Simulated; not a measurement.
The system is YTl.

```
CELL_PARAMETERS angstrom
3.75100 0.00000 0.00000
0.00000 3.75100 0.00000
0.00000 0.00000 3.75100
ATOMIC_POSITIONS crystal
Tl 0.00000 0.00000 0.00000
Y 0.50000 0.50000 0.50000
```

Base run:

- Program: an electronic-structure code
- Functional: PBEsol
- Potentials or basis: built-in PAW
- Cutoff: 420 eV (not typed: the program's choice for these potentials)
- k mesh: 7 × 7 × 7
- Occupations: fermi-dirac, width 0.05 eV
- Spin: no spin polarisation

Its results: band gap on the k mesh none (metal or under the smearing width); pressure -0.8 GPa.

Problem. The run is repeated on the same cell with these changes: spin from no spin polarisation to spin-orbit coupling, no magnetisation; potential files from those of the base run to others of the same set. What comes out?

Solution. Band gap on the k mesh none (metal or under the smearing width); pressure -1.5 GPa.

Caveats: the PAW data sets come from PBE, with cores solved anew for the run's functional, which leaves a small shift of forces and pressure; spin-orbit coupling is left out, which moves the levels of the heavy elements (some runs).

Wall time of the runs with 2 atoms in the input: PBEsol band structure, 2 s; PBEsol band structure with spin-orbit coupling, 10 s. They ran on 2 threads of Arm Neoverse V1. This isn't a like-for-like benchmark. The hosts were shared, and the program was a development build.
